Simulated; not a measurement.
## A family in space group Fd-3m

Computed with DFT, PBE, all-electron LAPW, scalar-relativistic.

All cells have space group Fd-3m and are held fixed (conventional cell and sites). Prototypes and MP cells are computed structures that needn't be known or stable phases of these compounds. Gaps are the smallest over the k mesh and a high-symmetry path; Bader charges come from PAW runs of the same cells. Semilocal functionals give too small gaps and can close them; gaps under 0.4 eV may also close off the mesh.

No spin–orbit coupling, which matters for the heavy atoms here.

NaTl: a = 7.47 Å, b = 7.47 Å, c = 7.47 Å; Na 8a (0.500 0.000 0.500), Tl 8b (0.000 0.000 0.500); 10×10×10 mesh, smearing 0.05 eV, COD 1541020, measured
LiIn: a = 6.79 Å, b = 6.79 Å, c = 6.79 Å; Li 8b (0.000 0.000 0.500), In 8a (0.500 0.000 0.500); 9×9×9 mesh, smearing 0.08 eV, COD 1539527, reported, may be off
LiCd: a = 6.66 Å, b = 6.66 Å, c = 6.66 Å; Li 8a (0.250 0.250 0.250), Cd 8b (0.250 0.750 0.250); 11×11×11 mesh, smearing 0.05 eV, MP-relaxed cell mp-1437
LiGa: a = 6.17 Å, b = 6.17 Å, c = 6.17 Å; Li 8b (0.000 0.000 0.500), Ga 8a (0.500 0.000 0.500); 12×12×12 mesh, smearing 0.05 eV, COD 1540165, reported
NaIn: a = 7.33 Å, b = 7.33 Å, c = 7.33 Å; Na 8b (0.000 0.000 0.500), In 8a (0.500 0.000 0.500); 9×9×9 mesh, smearing 0.05 eV, COD 1538895, reported
LiZn: a = 6.22 Å, b = 6.22 Å, c = 6.22 Å; Li 8a (0.500 0.000 0.500), Zn 8b (0.000 0.000 0.500); 9×9×9 mesh, smearing 0.05 eV, COD 1539532, reported, may be off

```tsv
compound	P (GPa)	gap (eV)	Bader charges (e)
LiIn	1.9	none	Li +0.84, In -0.84
LiCd	1.2	none	Li +0.83, Cd -0.83
LiGa	1.9	none	Li +0.83, Ga -0.83
NaIn	1.4	none	Na +0.74, In -0.74
LiZn	-1.2	none	Li +0.82, Zn -0.82
```

Problem. Predict the row of NaTl (no spin polarisation).

Solution. P (GPa): 1.8, gap (eV): none, Bader charges (e): Na +0.73, Tl -0.73.

Cost: 12 timed runs behind this (inputs of 4 atoms) took 13 s to 1.8 min of wall time each (median 30 s), on one thread (processor not recorded). The program was a development build.
